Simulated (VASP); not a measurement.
# TiH2 (I4/mmm) in VASP: notebook, part 2 of 3

VASP 6.6.1.

## Step 3: Relaxation of cell and atoms, LDA

INCAR reads:

```
SYSTEM = TiH2
PREC     = Accurate       ! precision mode
ENCUT    = 600            ! plane-wave cutoff, eV
EDIFF    = 1E-7           ! SCF threshold, eV
ISMEAR   = 0              ! smearing method
SIGMA    = 0.1            ! smearing width, eV
LREAL    = .False.        ! projectors in reciprocal space
LASPH    = .True.         ! aspherical terms in the spheres
NELM     = 80             ! most SCF steps
ALGO     = Normal         ! electronic algorithm
ISIF     = 3              ! what is computed and relaxed
LWAVE    = .False.        ! write WAVECAR
LCHARG   = .False.        ! write CHGCAR
IBRION   = 2              ! ionic algorithm
NSW      = 90             ! ionic steps
EDIFFG   = -0.005         ! ionic threshold
```

KPOINTS reads:

```
Automatic mesh
0
Gamma
  18 18 18
  0 0 0
```

POSCAR reads:

```
TiH2
1.0
   -1.6009650800      1.6009650800      2.0839143200
    1.6009650800     -1.6009650800      2.0839143200
    1.6009650800      1.6009650800     -2.0839143200
Ti H
1 2
Direct
    0.0000000000      0.0000000000      0.0000000000
    0.2500000000      0.7500000000      0.5000000000
    0.7500000000      0.2500000000      0.5000000000
```

Potentials or basis: VASP PAW LDA potentials, release 64 (Ti_sv, H).

Launch:

```
cat potpaw_LDA.64/Ti_sv/POTCAR potpaw_LDA.64/H/POTCAR > POTCAR
mpirun -np 1 vasp_std > vasp.out
```

OUTCAR:

```text
SYSTEM = TiH2
   PREC = Accurate
   ENCUT = 600
   EDIFF = 1E-7
   ISMEAR = 0
   LREAL = .False.
   LASPH = .True.
   NELM = 80
   ISIF = 3
   IBRION = 2
   NSW = 90
   EDIFFG = -0.005

 ion  position               nearest neighbor table
   1  0.000  0.000  0.000-
   2  0.250  0.750  0.500-
   3  0.750  0.250  0.500-

  LATTYP: Found a body centered tetragonal cell.
 ALAT       =     3.2019301600
 C/A-ratio  =     1.3016613204

  Lattice vectors:

 A1 = (  -1.6009650800,   1.6009650800,   2.0839143200)
 A2 = (   1.6009650800,  -1.6009650800,   2.0839143200)
 A3 = (   1.6009650800,   1.6009650800,  -2.0839143200)

Analysis of symmetry for initial positions (statically):
=====================================================================
 Subroutine PRICEL returns:
 Original cell was already a primitive cell.

 Routine SETGRP: Setting up the symmetry group for a
 body centered tetragonal supercell.

 Subroutine GETGRP returns: Found 16 space group operations
 (whereof 16 operations were pure point group operations)
 out of a pool of 16 trial point group operations.

The static configuration has the point symmetry D_4h.

Analysis of symmetry for dynamics (positions and initial velocities):
=====================================================================
 Subroutine PRICEL returns:
 Original cell was already a primitive cell.

 Routine SETGRP: Setting up the symmetry group for a
 body centered tetragonal supercell.

 Subroutine GETGRP returns: Found 16 space group operations
 (whereof 16 operations were pure point group operations)
 out of a pool of 16 trial point group operations.

The dynamic configuration has the point symmetry D_4h.

 Subroutine INISYM returns: Found 16 space group operations
 (whereof 16 operations are pure point group operations),
 and found     1 'primitive' translations

----------------------------------------------------------------------------------------

                                     Primitive cell

  volume of cell :      21.3650

  direct lattice vectors                    reciprocal lattice vectors
    -1.600965080  1.600965080  2.083914320     0.000000000  0.312311621  0.239933089
     1.600965080 -1.600965080  2.083914320     0.312311621  0.000000000  0.239933089
     1.600965080  1.600965080 -2.083914320     0.312311621  0.312311621  0.000000000

  length of vectors
     3.077154086  3.077154086  3.077154086     0.393835544  0.393835544  0.441675331

  position of ions in fractional coordinates (direct lattice)
     0.000000000  0.000000000  0.000000000
     0.250000000  0.750000000  0.500000000
     0.750000000  0.250000000  0.500000000

  ion indices of the primitive-cell ions
   primitive index   ion index
                 1           1
                 2           2
                 3           3

----------------------------------------------------------------------------------------

 KPOINTS: Automatic mesh

Automatic generation of k-mesh.
 Grid dimensions read from file:
 generate k-points for:   18   18   18

 Generating k-lattice:
[... 52 lines left out ...]
 SYSTEM =  TiH2
   PREC   = accura    normal or accurate (medium, high low for compatibility)
   ISTART =      0    job   : 0-new  1-cont  2-samecut
   ICHARG =      2    charge: 1-file 2-atom 10-const
   ISPIN  =      1    spin polarized calculation?
   LNONCOLLINEAR =      F non collinear calculations
   LSORBIT =      F    spin-orbit coupling
   LASPH  =      T    aspherical Exc in radial PAW
   ENCUT  =  600.0 eV  44.10 Ry    6.64 a.u.   6.15  6.15  6.15*2*pi/ulx,y,z
   NELM   =     80;   NELMIN=  2; NELMDL= -5     # of ELM steps
   EDIFF  = 0.1E-06   stopping-criterion for ELM
   LREAL  =      F    real-space projection
   EDIFFG = -.5E-02   stopping-criterion for IOM
   NSW    =     90    number of steps for IOM
   IBRION =      2    ionic relax: 0-MD 1-quasi-New 2-CG
   NFREE  =      1    steps in history (QN), initial steepest desc. (CG)
   ISIF   =      3    stress and relaxation
   ISYM   =      2    0-nonsym 1-usesym 2-fastsym
   POTIM  = 0.5000    time-step for ionic-motion
   TEBEG  =    0.0;   TEEND  =   0.0 temperature during run
   PSTRESS=    0.0 pullay stress
   NELECT =      14.0000    total number of electrons
   NUPDOWN=      -1.0000    fix difference up-down
   EMIN   =  10.00;   EMAX   =-10.00  energy-range for DOS
   EFERMI =   0.00;   METHOD = LEGACY
   ISMEAR =     0;   SIGMA  =   0.10  broadening in eV -4-tet -1-fermi 0-gaus
   EFERMI_NEDOS =   21; number of points for ismear=-14 and -15
   IALGO  =     38    algorithm
   IMIX   =      4    mixing-type and parameters
     AMIX     =   0.40;   BMIX     =  1.00
     AMIX_MAG =   1.60;   BMIX_MAG =  1.00
  volume/ion in A,a.u.               =       7.12        48.06
  Fermi-wavevector in a.u.,A,eV,Ry     =   1.421946  2.687088 27.510019  2.021929
  Thomas-Fermi vector in A             =   2.542702
   LORBIT       =      0    0 simple, 1 ext, 2 COOP (PROOUT), +10 PAW based schemes
   GGA     = CA    functional components
   LHFCALC =     F    Hartree Fock is set to
   AEXX    =    0.0000 exact exchange contribution
   IVDW    =     0    specifies the selected vdW correction
   LEPSILON=     F    determine dielectric tensor
   LRPA    =     F    only Hartree local field effects (RPA)
 conjugate gradient relaxation of ions
 non-spin polarized calculation
 Gauss-broadening in eV      SIGMA  =   0.10
  energy-cutoff  :      600.00
  volume of cell :       21.37
 maximum number of plane-waves:       740
 NGX is ok and might be reduce to    28
   NGX = 13   NGY = 13   NGZ = 13

--------------------------------------- Ionic step        1  -------------------------------------------

 number of electron      13.9999999 magnetization

 Free energy of the ion-electron system (eV)
  ---------------------------------------------------
  ext. energy  EPLUGINS =         0.00000000
  ---------------------------------------------------
  free energy    TOTEN  =       -17.34757562 eV

  energy without entropy =      -17.34221048  energy(sigma->0) =      -17.34489305

------------------------ aborting loop because EDIFF is reached ----------------------------------------

  FORCE on cell =-STRESS in cart. coord.  units (eV):
  Direction    XX          YY          ZZ          XY          YZ          ZX
  --------------------------------------------------------------------------------------
  -------------------------------------------------------------------------------------
  Total       -0.9073388     -0.9073388     -0.8075068      0.0000000      0.0000000      0.0000000
  in kB      -68.0419137    -68.0419137    -60.5554438      0.0000000      0.0000000      0.0000000
  external PRESSURE =     -65.5464238 kB  Pullay stress =       0.0000000 kB
[... 61 lines left out ...]
--------------------------------------- Ionic step        3  -------------------------------------------

 number of electron      14.0000002 magnetization

 Free energy of the ion-electron system (eV)
  ---------------------------------------------------
  ext. energy  EPLUGINS =         0.00000000
  ---------------------------------------------------
  free energy    TOTEN  =       -17.36723182 eV

  energy without entropy =      -17.36206782  energy(sigma->0) =      -17.36464982

 E-fermi :   8.0932     XC(G=0): -12.1182

 val. band max:        8.0874158580   @ k =  -0.1111  -0.3889   0.1111
 cond. band min:       8.0966373963   @ k =  -0.1111   0.2222   0.1111
 fundamental gap:      0.0092215384
 Fermi energy:         8.0932176497

 k-point     1 :       0.0000    0.0000    0.0000
  band No.  band energies     occupation
      1     -48.3208      2.00000
      2     -24.7509      2.00000
      3     -24.7509      2.00000
      4     -24.7193      2.00000
      5      -2.5843      2.00000
      6       7.6894      2.00000
      7       7.6894      2.00000
      8       8.0807      1.14065
      9       9.0672      0.00000
     10       9.3886      0.00000
     11       9.9756      0.00000
[... 309 lines left out ...]
 k-point    24 :      -0.2222    0.0556    0.0000
  band No.  band energies     occupation
      1     -48.2915      2.00000
      2     -24.9278      2.00000
      3     -24.7831      2.00000
      4     -24.7502      2.00000
      5      -1.5159      2.00000
      6       4.8723      2.00000
      7       7.9688      1.92154
      8       8.3314      0.00076
      9       9.2490      0.00000
     10       9.8746      0.00000
     11      12.6140      0.00000

 [... further k-points ...]

------------------------ aborting loop because EDIFF is reached ----------------------------------------

  FORCE on cell =-STRESS in cart. coord.  units (eV):
  Direction    XX          YY          ZZ          XY          YZ          ZX
  --------------------------------------------------------------------------------------
  -------------------------------------------------------------------------------------
  Total        0.0016305      0.0016305     -0.0122525      0.0000000      0.0000000      0.0000000
  in kB        0.1278089      0.1278089     -0.9604279      0.0000000      0.0000000      0.0000000
  external PRESSURE =      -0.2349367 kB  Pullay stress =       0.0000000 kB
[... 18 lines left out ...]
  FREE ENERGIE OF THE ION-ELECTRON SYSTEM (eV)
  ---------------------------------------------------
  free  energy   TOTEN  =       -17.3672318166 eV

  energy  without entropy=      -17.3620678189  energy(sigma->0) =      -17.36464982

 reached required accuracy - stopping structural energy minimisation
```

Run time: 7.6 min. Hardware: 1 thread of Intel Xeon Platinum 8259CL at 2.50GHz (Skylake/Cascade Lake), shared host; peak memory 0.29 GiB.

Results:

```
Free energy                            : -17.3672 eV
Relaxed volume                         : 6.81 Å³/atom
Relaxed cell                           : a = 3.033 Å, b = 3.033 Å, c = 3.033 Å, α = 117.35°, β = 117.35°, γ = 94.65°
Space group after relaxing (to 0.05 Å) : I4/mmm (No. 139)
Energy gained by relaxing              : 6.6 meV/atom
Ionic steps                            : 3
Pressure after relaxing                : 0.0 GPa
Band gap on the k mesh                 : none (metal or under the smearing width)
```

Stress tensor (GPa, compression positive):
```
 0.01  0.00  0.00
 0.00  0.01  0.00
 0.00  0.00 -0.10
```

The path:
```
step  energy change (eV)  largest force (eV/Å)  pressure (GPa)  volume (Å³)
   1              0.0000                0.0000           -6.55        21.37
   2             -0.0196                0.0000           -0.30        20.48
   3             -0.0197                0.0000           -0.02        20.44
```

Final structure:
```
CELL_PARAMETERS angstrom
-1.57661 1.57661 2.05570
1.57661 -1.57661 2.05570
1.57661 1.57661 -2.05570
ATOMIC_POSITIONS crystal
Ti 0.00000 0.00000 0.00000
H 0.25000 0.75000 0.50000
H 0.75000 0.25000 0.50000
```

Levels at points of the mesh, in eV from the Fermi level:
| k point | band 5 | band 6 | band 7 | band 8 | band 9 | band 10 |
| --- | --- | --- | --- | --- | --- | --- |
| (0.00, 0.00, 0.00) | -10.68 | -0.40 | -0.40 | -0.01 | 0.97 | 1.30 |
| (0.50, 0.00, 0.00) | -7.42 | -5.00 | -0.49 | 0.17 | 2.32 | 2.64 |
| (0.50, 0.50, 0.00) | -5.80 | -5.40 | -3.20 | 2.34 | 2.56 | 2.83 |
| (0.50, 0.50, 0.50) | -6.58 | -4.23 | -3.12 | 2.60 | 2.64 | 2.64 |

## Step 4: Relaxation of cell and atoms, PBE

INCAR: that of step 3 with these lines changed.

```diff
@@ -13,2 +13,3 @@
 LCHARG   = .False.        ! write CHGCAR
+GGA      = PE             ! functional
 IBRION   = 2              ! ionic algorithm
```

KPOINTS is that of step 3.

POSCAR is that of step 3.

Potentials or basis: VASP PAW PBE potentials, release 64 (Ti_sv, H).

Launch:

```
cat potpaw_PBE.64/Ti_sv/POTCAR potpaw_PBE.64/H/POTCAR > POTCAR
mpirun -np 1 vasp_std > vasp.out
```

Run time: 11 min. Hardware: 1 thread of Intel Xeon Platinum 8259CL at 2.50GHz (Skylake/Cascade Lake), shared host; peak memory 0.3 GiB.

Results (log left out):

```yaml
Free_energy: -16.0840 eV
Relaxed_volume: 7.19 Å³/atom
Relaxed_cell: a = 3.092 Å, b = 3.092 Å, c = 3.092 Å, α = 117.70°, β = 117.70°, γ = 94.03°
Space_group_after_relaxing_to_0.05_Å: I4/mmm (No. 139)
Energy_gained_by_relaxing: 0.3 meV/atom
Ionic_steps: 6
Pressure_after_relaxing: 0.0 GPa
Band_gap_on_the_k_mesh: none (metal or under the smearing width)
```

Stress tensor (GPa, compression positive):
```
 0.07  0.00  0.00
 0.00  0.07  0.00
 0.00  0.00 -0.10
```

Step by step:
```
step  energy change (eV)  largest force (eV/Å)  pressure (GPa)  volume (Å³)
   1              0.0000                0.0000            1.34        21.37
   2             -0.0009                0.0000            0.11        21.55
   3             -0.0009                0.0000           -0.03        21.57
   4             -0.0009                0.0000           -0.03        21.57
   5             -0.0010                0.0000           -0.02        21.58
   6             -0.0010                0.0000            0.02        21.58
```

Final structure:
```
Ti H
1.0
    -1.59963    1.59963    2.10853
     1.59963   -1.59963    2.10853
     1.59963    1.59963   -2.10853
Ti H
1 2
Direct
  0.00000 0.00000 0.00000
  0.25000 0.75000 0.50000
  0.75000 0.25000 0.50000
```

Levels at points of the mesh, in eV from the Fermi level:
| k point | band 3 | band 4 | band 5 | band 6 | band 7 | band 8 | band 9 | band 10 | band 11 |
| --- | --- | --- | --- | --- | --- | --- | --- | --- | --- |
| (0.00, 0.00, 0.00) | -33.34 | -33.32 | -10.56 | -0.37 | -0.37 | -0.02 | 0.54 | 1.21 | 1.71 |
| (0.50, 0.00, 0.00) | -33.41 | -33.36 | -7.31 | -5.19 | -0.43 | 0.12 | 2.16 | 2.40 | 4.79 |
| (0.50, 0.50, 0.00) | -33.46 | -33.43 | -5.73 | -5.56 | -3.04 | 2.21 | 2.35 | 2.57 | 6.79 |
| (0.50, 0.50, 0.50) | -33.50 | -33.50 | -6.36 | -4.59 | -2.94 | 2.36 | 2.42 | 2.42 | 7.03 |

[end of part 2 of 3]
